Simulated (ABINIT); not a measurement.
# ErBi (Fm-3m) in ABINIT: notebook

One crystal, ErBi, is run at these levels: LDA; tasks: single point.

Everything below comes from runs of ABINIT 10.8.3 (patched build). Logs are shortened: lines on timing, memory, paths and dates and some standing lists are left out, and cuts for length are marked. The log counts tension as positive stress, the text compression.

## (1) Starting point

Symmetry: Fm-3m, No. 225, cubic system. The conventional cell has a = 6.186 Å, b = 6.186 Å, c = 6.186 Å, α = 90.00°, β = 90.00°, γ = 90.00°. Bi (site symmetry m-3m) is surrounded by 6 Er at 3.09 Å. Around Er (site symmetry m-3m) lie 6 Bi at 3.09 Å.

## (2) Single point, LDA, collinear spin, ferromagnetic start

run.abi

```
pp_dirpath "./"
pseudos "Bi.LDA_PW-JTH.xml, Er.LDA_PW-JTH.xml"

acell 3*1.0 Angstrom
rprim
     0.0000000000     3.0930000000     3.0930000000
     3.0930000000     0.0000000000     3.0930000000
     3.0930000000     3.0930000000     0.0000000000
ntypat 2
znucl 83 68
natom 2
typat 1 2
xred
     0.0000000000     0.0000000000     0.0000000000
     0.5000000000     0.5000000000     0.5000000000

ecut 25.0
pawecutdg 47.0

kptopt 1
ngkpt 6 6 6
nshiftk 1
shiftk 0.0 0.0 0.0

ixc 7

nband 27
occopt 3
tsmear 0.00183747

nsppol 2
spinat
     0.0000000000     0.0000000000     0.0000000000
     0.0000000000     0.0000000000     3.0000000000

nstep 100
tolvrs 1.0e-9

iomode 3
prtwf 0
prtden 0
prteig 0
prtebands 0
enunit 2
prtvol 2
```

Potentials or basis: JTH PAW LDA v2.0.

Started as:

```console
abinit run.abi > log 2>&1
```

run.abo:

```text
.Version 10.8.3 of ABINIT
 Symmetries : space group Fm -3 m (#225); Bravais cF (face-center cubic)
================================================================================
 Values of the parameters that define the memory need of the present run
     intxc =       0    ionmov =       0      iscf =      17    lmnmax =      32
     lnmax =       8     mgfft =      40  mpssoang =       4    mqgrid =    3001
     natom =       2  nloc_mem =       2    nspden =       2   nspinor =       1
    nsppol =       2      nsym =      48    n1xccc =       1    ntypat =       2
    occopt =       3   xclevel =       1
       mpw =        2397          nfft =       64000          nkpt =          16
 PAW method is used; the additional fine FFT grid is defined by:
   mgfftf=        54    nfftf =    157464
================================================================================
================================================================================

--------------------------------------------------------------------------------
------------- Echo of variables that govern the present computation ------------
--------------------------------------------------------------------------------
 -outvars: echo values of preprocessed input variables --------
            acell      1.8897261259E+00  1.8897261259E+00  1.8897261259E+00 Bohr
              amu      2.08980370E+02  1.67260000E+02
             ecut      2.50000000E+01 Hartree
           enunit           2
              ixc           7
         kptrlatt        6    0    0      0    6    0      0    0    6
          kptrlen      4.95958155E+01
            natom           2
            nband          27
            ngfft          40      40      40
          ngfftdg          54      54      54
             nkpt          16
           nspden           2
           nsppol           2
            nstep         100
             nsym          48
           ntypat           2
           occopt           3
        pawecutdg      4.70000000E+01 Hartree
           prtden           0
        prtebands           0
           prteig           0
           prtvol           2
            prtwf           0
            rprim      0.0000000000E+00  3.0930000000E+00  3.0930000000E+00
                       3.0930000000E+00  0.0000000000E+00  3.0930000000E+00
                       3.0930000000E+00  3.0930000000E+00  0.0000000000E+00
          spgroup         225
           spinat      0.0000000000E+00  0.0000000000E+00  0.0000000000E+00
                       0.0000000000E+00  0.0000000000E+00  3.0000000000E+00
           tolvrs      1.00000000E-09
           tsmear      1.83747000E-03 Hartree
            typat      1  2
           useylm           1
           xangst      0.0000000000E+00  0.0000000000E+00  0.0000000000E+00
                       3.0930000000E+00  3.0930000000E+00  3.0930000000E+00
            xcart      0.0000000000E+00  0.0000000000E+00  0.0000000000E+00
                       5.8449229074E+00  5.8449229074E+00  5.8449229074E+00
             xred      0.0000000000E+00  0.0000000000E+00  0.0000000000E+00
                       5.0000000000E-01  5.0000000000E-01  5.0000000000E-01
            znucl       83.00000   68.00000

================================================================================

 chkinp: Checking input parameters for consistency.

================================================================================
== DATASET  1 ==================================================================

--- !DatasetInfo
iteration_state: {dtset: 1, }
dimensions: {natom: 2, nkpt: 16, mband: 27, nsppol: 2, nspinor: 1, nspden: 2, mpw: 2397, }
cutoff_energies: {ecut:  25.0, pawecutdg:  47.0, }
electrons: {nelect:   3.70000000E+01, charge:   0.00000000E+00, occopt:   3.00000000E+00, tsmear:   1.83747000E-03, }
meta: {optdriver: 0, ionmov: 0, optcell: 0, iscf: 17, paral_kgb: 0, }
...

 Exchange-correlation functional for the present dataset will be:
  LDA: Perdew-Wang 92 LSD fit to Ceperley-Alder data - ixc=7
  J.P.Perdew and Y.Wang, PRB 45, 13244 (1992)

 Real(R)+Recip(G) space primitive vectors, cartesian coordinates (Bohr,Bohr^-1):
 R(1)=  0.0000000  5.8449229  5.8449229  G(1)= -0.0855443  0.0855443  0.0855443
 R(2)=  5.8449229  0.0000000  5.8449229  G(2)=  0.0855443 -0.0855443  0.0855443
 R(3)=  5.8449229  5.8449229  0.0000000  G(3)=  0.0855443  0.0855443 -0.0855443
 Unit cell volume ucvol=  3.9936165E+02 bohr^3
 Angles (23,13,12)=  6.00000000E+01  6.00000000E+01  6.00000000E+01 degrees

 Coarse grid specifications (used for wave-functions):

[... 729 lines left out ...]
 Eigenvalues (   eV  ) for nkpt=  16  k points, SPIN DOWN:
 kpt#   1, nband= 27, wtk=  0.00463, kpt=  0.0000  0.0000  0.0000 (reduced coord)
 -43.39914  -17.67065  -17.67065  -17.67065  -16.84090  -16.84090  -16.78382  -16.78382
 -16.78382   -6.28935    4.40214    4.40214    4.40214    4.43869    4.43869    4.43869
   4.71921    6.74245    6.74245    6.74245    7.13718    7.13718    7.13718    7.95108
   8.14982    8.14982   11.97441
 kpt#   2, nband= 27, wtk=  0.03704, kpt=  0.1667  0.0000  0.0000 (reduced coord)
 -43.39851  -17.71996  -17.71996  -17.70600  -16.79006  -16.79006  -16.77636  -16.77522
 -16.77522   -6.02061    3.72093    4.37703    4.37703    4.38854    4.38854    4.40288
   4.72275    5.00714    5.55524    5.55524    7.37662    7.59892    7.59892    9.72252
   9.72252   10.33783   12.89090
 kpt#   3, nband= 27, wtk=  0.03704, kpt=  0.3333  0.0000  0.0000 (reduced coord)
 -43.39724  -17.80435  -17.80435  -17.77459  -16.77375  -16.77375  -16.76211  -16.68753
 -16.68753   -5.38891    1.76106    4.03122    4.03122    4.36550    4.36550    4.40437
   4.70272    4.78499    4.82674    4.82674    7.79463    8.45283    8.45283   10.78439
  11.88176   11.88176   13.99624
 kpt#   4, nband= 27, wtk=  0.01852, kpt=  0.5000  0.0000  0.0000 (reduced coord)
 -43.39661  -17.84158  -17.84158  -17.80792  -16.76981  -16.76981  -16.75534  -16.64447
[... 48 lines left out ...]
 kpt#  14, nband= 27, wtk=  0.11111, kpt=  0.5000  0.3333  0.1667 (reduced coord)
 -43.39651  -17.82014  -17.79035  -17.71645  -16.79366  -16.77806  -16.76191  -16.75528
 -16.69205   -5.23459    1.97835    3.62453    3.81153    4.36215    4.38843    4.48067
   4.71104    4.71755    4.79250    4.80098    7.48302    8.85984    9.35750    9.85860
  10.60392   11.93478   14.04839
 kpt#  15, nband= 27, wtk=  0.11111, kpt= -0.3333  0.3333  0.1667 (reduced coord)
 -43.39612  -17.82359  -17.76646  -17.75697  -16.79271  -16.76867  -16.76219  -16.76027
 -16.68991   -5.08484    1.98169    3.16687    3.64895    4.36417    4.36494    4.48900
   4.69473    4.70958    4.72855    4.79003    8.01719    8.43601    9.45136   10.31161
  10.51562   12.23461   14.40275
 kpt#  16, nband= 27, wtk=  0.05556, kpt= -0.3333  0.5000  0.1667 (reduced coord)
 -43.39597  -17.79373  -17.74814  -17.72265  -16.83648  -16.77908  -16.76369  -16.76100
 -16.73492   -5.16464    2.70406    3.24597    3.44324    4.35614    4.39370    4.48996
   4.69540    4.70728    4.75470    4.79059    7.33722    8.61954    9.31618   10.01392
  10.37595   11.69088   15.04909
 Total charge density [el/Bohr^3]
)     Maximum=    2.2182E+00  at reduced coord.    0.5000    0.5000    0.5000
)Next maximum=    2.1844E+00  at reduced coord.    0.5000    0.5000    0.5185
)     Minimum=    5.8337E-03  at reduced coord.    0.2593    0.2407    0.2407
)Next minimum=    5.8337E-03  at reduced coord.    0.2407    0.2593    0.2407
   Integrated=    3.7000E+01
 Spin up density      [el/Bohr^3]
)     Maximum=    1.1099E+00  at reduced coord.    0.5000    0.5000    0.5000
)Next maximum=    1.0930E+00  at reduced coord.    0.5000    0.5000    0.5185
)     Minimum=    2.9251E-03  at reduced coord.    0.2593    0.2407    0.2407
)Next minimum=    2.9251E-03  at reduced coord.    0.2407    0.2593    0.2407
   Integrated=    1.8509E+01
 Spin down density    [el/Bohr^3]
)     Maximum=    1.1083E+00  at reduced coord.    0.5000    0.5000    0.5000
)Next maximum=    1.0914E+00  at reduced coord.    0.5000    0.5000    0.5185
)     Minimum=    2.9086E-03  at reduced coord.    0.2593    0.2407    0.2407
)Next minimum=    2.9086E-03  at reduced coord.    0.2407    0.2593    0.2407
   Integrated=    1.8491E+01
 Magnetization (spin up - spin down) [el/Bohr^3]
)     Maximum=    5.5234E-03  at reduced coord.    0.4259    0.4259    0.7407
)Next maximum=    5.5234E-03  at reduced coord.    0.4074    0.4259    0.7407
)     Minimum=   -5.9687E-03  at reduced coord.    0.5000    0.5000    0.2963
)Next minimum=   -5.9687E-03  at reduced coord.    0.7037    0.5000    0.2963
   Integrated=    1.7314E-02
 Relative magnetization (=zeta, between -1 and 1)
)     Maximum=    3.8637E-02  at reduced coord.    0.3889    0.4074    0.8148
)Next maximum=    3.8637E-02  at reduced coord.    0.4074    0.3889    0.8148
)     Minimum=   -3.5720E-02  at reduced coord.    0.5000    0.5000    0.2593
)Next minimum=   -3.5720E-02  at reduced coord.    0.7407    0.5000    0.2593

--- !EnergyTerms
iteration_state     : {dtset: 1, }
comment             : Components of total free energy in Hartree
kinetic             :  1.57875223548689E+01
hartree             :  7.00858315404883E+01
xc                  : -7.55452777810534E+00
Ewald energy        : -1.69800824468430E+02
psp_core            :  1.05975653162474E+01
local_psp           : -1.72431858098756E+02
PAW spherical_terms : -1.42328558438964E+01
internal            : -2.67549146977584E+02
'-kT*entropy'       : -6.46082458050733E-03
total_energy        : -2.67555607802164E+02
total_energy_eV     : -7.28055898618290E+03
...

--- !EnergyTermsDC
iteration_state     : {dtset: 1, }
comment             : '"Double-counting" decomposition of free energy'
band_energy         : -1.11033181767090E+01
Ewald energy        : -1.69800824468430E+02
psp_core            :  1.05975653162474E+01
xc_dc               : -6.82084907655033E+01
PAW spherical_terms : -2.90340780555340E+01
internal            : -2.67549146149929E+02
'-kT*entropy'       : -6.46082458050733E-03
total_energy_dc     : -2.67555606974510E+02
total_energy_dc_eV  : -7.28055896366127E+03
...

--- !EnergyTermsWithPAWCore
iteration_state     : {dtset: 1, }
comment             : 'Components of total free energy, including PAW core contributions'
Total energy        : -3.45977409207856E+04
Total energy DC     : -3.45977409199580E+04
Total energy (eV)   : -9.41452491433880E+05
Total energy DC (eV): -9.41452491411358E+05
...

 Cartesian components of stress tensor (hartree/bohr^3)
  sigma(1 1)= -8.35947657E-07  sigma(3 2)=  0.00000000E+00
  sigma(2 2)= -8.35947657E-07  sigma(3 1)=  0.00000000E+00
  sigma(3 3)= -8.35947657E-07  sigma(2 1)=  0.00000000E+00

-Cartesian components of stress tensor (GPa)         [Pressure=  2.4594E-02 GPa]
- sigma(1 1)= -2.45944292E-02  sigma(3 2)=  0.00000000E+00
- sigma(2 2)= -2.45944292E-02  sigma(3 1)=  0.00000000E+00
- sigma(3 3)= -2.45944292E-02  sigma(2 1)=  0.00000000E+00

== END DATASET(S) ==============================================================
================================================================================

 -outvars: echo values of variables after computation  --------
            acell      1.8897261259E+00  1.8897261259E+00  1.8897261259E+00 Bohr
           etotal     -2.6755560697E+02
            fcart     -0.0000000000E+00 -0.0000000000E+00 -0.0000000000E+00
                      -0.0000000000E+00 -0.0000000000E+00 -0.0000000000E+00
            rprim      0.0000000000E+00  3.0930000000E+00  3.0930000000E+00
                       3.0930000000E+00  0.0000000000E+00  3.0930000000E+00
                       3.0930000000E+00  3.0930000000E+00  0.0000000000E+00
           strten     -8.3594765693E-07 -8.3594765693E-07 -8.3594765692E-07
                       0.0000000000E+00  0.0000000000E+00  0.0000000000E+00
           xangst      0.0000000000E+00  0.0000000000E+00  0.0000000000E+00
                       3.0930000000E+00  3.0930000000E+00  3.0930000000E+00
             xred      0.0000000000E+00  0.0000000000E+00  0.0000000000E+00
                       5.0000000000E-01  5.0000000000E-01  5.0000000000E-01
 Calculation completed.
```

Wall time 4.8 min (1 thread of Arm Neoverse V1, shared host); peak memory 0.22 GiB.

What came out:

```
Free energy                                           : -7280.5590 eV
Band gap on the k mesh                                : none (metal or under the smearing width)
Net moment                                            : 0.02 μB per cell
Valence electrons inside the program's atomic spheres : Bi 12.37; Er 19.80
```

Levels at points of the mesh, in eV from the Fermi level:
Spin up:
| k point | band 16 | band 17 | band 18 | band 19 | band 20 | band 21 | band 22 | band 23 |
| --- | --- | --- | --- | --- | --- | --- | --- | --- |
| (0.00, 0.00, 0.00) | -0.02 | -0.02 | 1.90 | 1.90 | 1.90 | 2.33 | 2.33 | 2.33 |
| (0.50, 0.00, 0.00) | -0.34 | -0.34 | -0.07 | -0.07 | -0.02 | 4.08 | 4.19 | 4.30 |
| (0.50, 0.50, 0.00) | -0.22 | -0.22 | -0.08 | 0.49 | 0.49 | 0.57 | 3.14 | 4.33 |
Spin down:
```
           k point  band 14  band 15  band 16  band 17  band 18  band 19  band 20  band 21  band 22  band 23
(0.00, 0.00, 0.00)    -0.37    -0.37    -0.37    -0.09     1.94     1.94     1.94     2.33     2.33     2.33
(0.50, 0.00, 0.00)    -0.45    -0.45    -0.40    -0.12    -0.08    -0.08    -0.02     4.10     4.19     4.30
(0.50, 0.50, 0.00)    -0.45    -0.23    -0.23    -0.11    -0.02     0.45     0.45     0.57     3.15     4.34
```

Caveat: the cutoff is too short for stress, so the log's stress isn't used; the magnetic or orbital state may not be the lowest; the starting moments collapsed, and a magnetic state may lie lower; spin-orbit coupling is left out, which moves the levels of the heavy elements; without U or exact exchange the f levels are misplaced, which can close gaps and shift moments and volumes. The state reached can hang on the start; a lower one may exist.

## (3) Single point, LDA, collinear spin, ferromagnetic start

run.abi

```
# Pseudopotentials
pp_dirpath "./"
pseudos "Bi.LDA_PW-JTH.xml, Er.LDA_PW-JTH.xml"

# Structure
acell 3*1.0
rprim
     0.0000000000     5.8449229035     5.8449229035
     5.8449229035     0.0000000000     5.8449229035
     5.8449229035     5.8449229035     0.0000000000
ntypat 2
znucl 83 68
natom 2
typat 1 2
xred
     0.0000000000     0.0000000000     0.0000000000
     0.5000000000     0.5000000000     0.5000000000

# Plane-wave basis
ecut 680.284656 eV
pawecutdg 47.0

# k points
kptopt 1
ngkpt 5 5 5
nshiftk 1
shiftk 0.0 0.0 0.0

# Exchange and correlation
ixc 7

# Bands and occupations
nband 27
occopt 3
tsmear 0.05 eV

# Spin
nsppol 2
spinat
     0.0000000000     0.0000000000     0.0000000000
     0.0000000000     0.0000000000     3.0000000000

# SCF cycle
nstep 100
tolvrs 1.0e-9

# Output
iomode 3
prtwf 0
prtden 0
prteig 0
prtebands 0
enunit 2
```

Potentials or basis: JTH PAW LDA v2.0.

Started as:

```console
abinit run.abi > log 2>&1
```

Wall time 3.8 min (1 thread of Arm Neoverse V1, shared host); peak memory 0.2 GiB.

It converged, with:

```
Free energy                                           : -7281.3843 eV
Band gap on the k mesh                                : none (metal or under the smearing width)
Net moment                                            : 2.53 μB per cell
Site moments                                          : Bi +0.00; Er +2.51 μB
Valence electrons inside the program's atomic spheres : Bi 12.38; Er 19.76
```

Levels at points of the mesh, in eV from the Fermi level:
Spin up:
```csv
k point,band 17,band 18,band 19,band 20,band 21,band 22,band 23,band 24
"(0.00, 0.00, 0.00)",-1.70,1.62,1.62,1.62,1.98,1.98,1.98,2.93
```
Spin down:
```csv
k point,band 15,band 16,band 17,band 18,band 19,band 20
"(0.00, 0.00, 0.00)",-0.22,-0.22,0.03,1.88,1.88,1.88
```

Caveat: the cutoff is too short for stress, so the log's stress isn't used; the magnetic or orbital state may not be the lowest; spin-orbit coupling is left out, which moves the levels of the heavy elements; without U or exact exchange the f levels are misplaced, which can close gaps and shift moments and volumes. The state reached can hang on the start; a lower one may exist.
